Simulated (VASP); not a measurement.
# Selenides: optical spectrum of independent particles

PBE, independent-particle dielectric function, VASP 6.6.1. Cutoff, mesh and other numerical settings are chosen for each system.

| System | Space group | k mesh | ε at zero frequency, electronic | Direct gap on the mesh (eV) |
|---|---|---|---|---|
| Li₂Se | Fm-3m | 10 × 10 × 10 | 4.76 | 3.39 |
| ZrSe₂ | P-3m1 | 10 × 10 × 6 | ? | ? |
| MoSe₂ | P6_3/mmc | 8 × 8 × 2 | 14.98 | 1.64 |
| SnSe | Pnma | 4 × 10 × 10 | 21.48 | 0.72 |
| PbSe | Fmm2 | 4 × 4 × 4 | 8.22 | 1.68 |
| PbSe | Cmcm | 4 × 4 × 4 | 16.77 | 1.43 |

What does the same calculation give for ZrSe₂?

## Answer

ε at zero frequency, electronic: 14.84; Direct gap on the mesh (eV): 1.05.

Limits: The pull between electron and hole is left out; ε is a mean over the tensor's diagonal, which can differ by direction outside cubic crystals; the onset follows the functional's gap, which semilocal functionals make too small; spin-orbit coupling is left out, which matters most with heavy elements; the meshes are coarse for spectra: peaks stand apart that denser ones merge, and ε at zero frequency can come out too high, most of all with small gaps.

## Input for ZrSe₂ (P-3m1)

INCAR:
```
  PREC = Accurate
  ENCUT = 270
  ISMEAR = 0
  SIGMA = 0.02
  EDIFF = 1E-7
  LASPH = T
  KPAR = 4
  LWAVE = T
  LCHARG = F
  LOPTICS = T
  ALGO = Normal
  NBANDS = 32
  NEDOS = 2000
  CSHIFT = 0.1
  GGA = PE
```

KPOINTS:
```
k-points
0
Gamma
  10 10 6
```

POSCAR:
```
ZrSe2
1.0
    3.7980000000      0.0000000000      0.0000000000
   -1.8990000000      3.2891644836      0.0000000000
    0.0000000000      0.0000000000      6.1920000000
Zr Se
1 2
Direct
    0.0000000000      0.0000000000      0.0000000000
    0.6666666667      0.3333333333      0.7500000000
    0.3333333333      0.6666666667      0.2500000000
```

Commands:
```
cat potpaw_PBE.64/Zr_sv/POTCAR potpaw_PBE.64/Se/POTCAR > POTCAR
mpirun -np 4 vasp_std > vasp.out
```

Timing: 6 timed runs behind this (inputs of 3 to 8 atoms) needed 9.5 s to 5.9 min of wall time each (median 17 s), on 4 MPI ranks of various AMD EPYC and Intel Xeon processors. The hosts were shared with other jobs, which can slow a run.
